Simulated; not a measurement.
# SrThF6 (P-6m2): zero-pressure volume and bulk modulus with rPW86-PBE + rVV10

One table from this session's results is given with a row withheld; the runs are named, their logs left out.

Program: an electronic-structure code. Level of theory: DFT rPW86-PBE + rVV10, scalar-relativistic, plane waves, PAW. These are calculated values, not measurements.

6 further runs of the same task are left out: 6 set aside as unsound or not needed.

### Starting point

It takes space group P-6m2 (No. 187, hexagonal). Conventional cell: a = 4.187 Å, b = 4.187 Å, c = 7.524 Å, α = 90.00°, β = 90.00°, γ = 120.00°. F (site symmetry -6m2) has 3 Sr at 2.42 Å as nearest neighbours. F (site symmetry -6m2) has 3 Th at 2.42 Å as nearest neighbours. F (site symmetry 3m) is surrounded by 7 F at 2.32 to 2.68 Å and 1 Sr at 2.60 Å and 3 Th at 2.68 Å. F (site symmetry 3m) is surrounded by 1 Th at 2.20 Å. Around Sr (site symmetry -6m2) lie 5 F at 2.42 to 2.60 Å. Th (site symmetry -6m2) has 5 F at 2.20 to 2.42 Å as nearest neighbours.

Coordinates:

```cif
data_structure
_symmetry_space_group_name_H-M 'P 1'
_symmetry_Int_Tables_number 1
_cell_length_a 4.1872
_cell_length_b 4.1872
_cell_length_c 7.5237
_cell_angle_alpha 90.000
_cell_angle_beta 90.000
_cell_angle_gamma 120.000
_cell_volume 114.24
loop_
_atom_site_label
_atom_site_type_symbol
_atom_site_fract_x
_atom_site_fract_y
_atom_site_fract_z
_atom_site_occupancy
F1 F 0.00000 0.00000 0.00000 1
F2 F 0.00000 0.00000 0.50000 1
F3 F 0.66667 0.33333 0.34562 1
F4 F 0.33333 0.66667 0.79303 1
F5 F 0.33333 0.66667 0.20697 1
F6 F 0.66667 0.33333 0.65438 1
Sr1 Sr 0.66667 0.33333 0.00000 1
Th1 Th 0.33333 0.66667 0.50000 1
```

An earlier run at PBE left this cell at 14.280 Å³/atom and 0.02 GPa (6×6×4 mesh), mesh gap 5.23 eV.

Set-up of the first run:

Input file input.yaml:

```yaml
crystal:
  lattice:
    - [4.187194571, 0.0, 0.0]
    - [-2.0935972855, 3.626216869, 0.0]
    - [0.0, 0.0, 7.5237271516]
  atoms:
    - { symbol: F, position: [0.0, 0.0, 0.0] }
    - { symbol: F, position: [0.0, 0.0, 0.5] }
    - { symbol: F, position: [0.6666666667, 0.3333333333, 0.3456161021] }
    - { symbol: F, position: [0.3333333333, 0.6666666667, 0.7930331] }
    - { symbol: F, position: [0.3333333333, 0.6666666667, 0.2069669] }
    - { symbol: F, position: [0.6666666667, 0.3333333333, 0.6543838979] }
    - { symbol: Sr, position: [0.6666666667, 0.3333333333, 0.0] }
    - { symbol: Th, position: [0.3333333333, 0.6666666667, 0.5] }
basis:
  ecutwfc: 420
  ecutrho_ratio: 4
kpoints:
  mp_grid: { grid: [6, 6, 4] }
hamiltonian:
  xc: { exchange: rpw86, correlation: pbe }
  dispersion: rvv10
scf:
  occupations: { method: gaussian, width: 0.05 }
output:
  forces: true
  stress: true
  eigenvalues: true
relax:
  f_tol: 0.02
  max_steps: 40
  cell: { stress_tol: 0.2, fix: [volume] }
```

Launch:

```sh
$ dft run input.yaml --threads 8 --pin off --max-ram 12288MiB --backend cpu --events-out ev --progress --plain --runs-dir out
```

Among the steps run: At the given cell; Stepping to 14.150 Å³/atom; Stepping to 14.066 Å³/atom; Volume × 0.98 of the new zero; Volume × 1.02 of the new zero; Volume × 0.96 of the new zero; Volume × 1.04 of the new zero.

One of the session's tables, all rows but one given; the rest of the session is left out.

It belongs to the step «Energy and pressure against volume». 

```
volume (Å³/atom)  energy (meV/atom)  pressure (GPa)
          13.504               6.92            4.13
          13.785                  ?               ?
          14.066               0.00           -0.03
          14.348               1.57           -1.76
          14.629               5.97           -3.27
```

Estimate the missing values for volume (Å³/atom) = 13.785.

Worked estimate for «energy (meV/atom)». A straight line through the neighbours (13.504, 6.92) and (14.066, 0.00) gives 6.92 + (0.00 − 6.92) × (13.785 − 13.504) / (14.066 − 13.504) = 3.46; a parabola fitted to 3 rows on both sides gives 1.79.

As computed: energy (meV/atom): 1.57; pressure (GPa): 1.92. In «energy (meV/atom)» the line misses by +1.89 and the parabola by +0.22.

Time and hardware: 8 of the runs behind this (inputs of 8 atoms) needed 4.8 to 6.5 s of wall time each (median 5.8 s), on 8 threads of Arm Neoverse V2. Among them: PBE fixed-volume relaxation, 4.8 s. The hosts were shared, so the times are rough. The program was a development build.
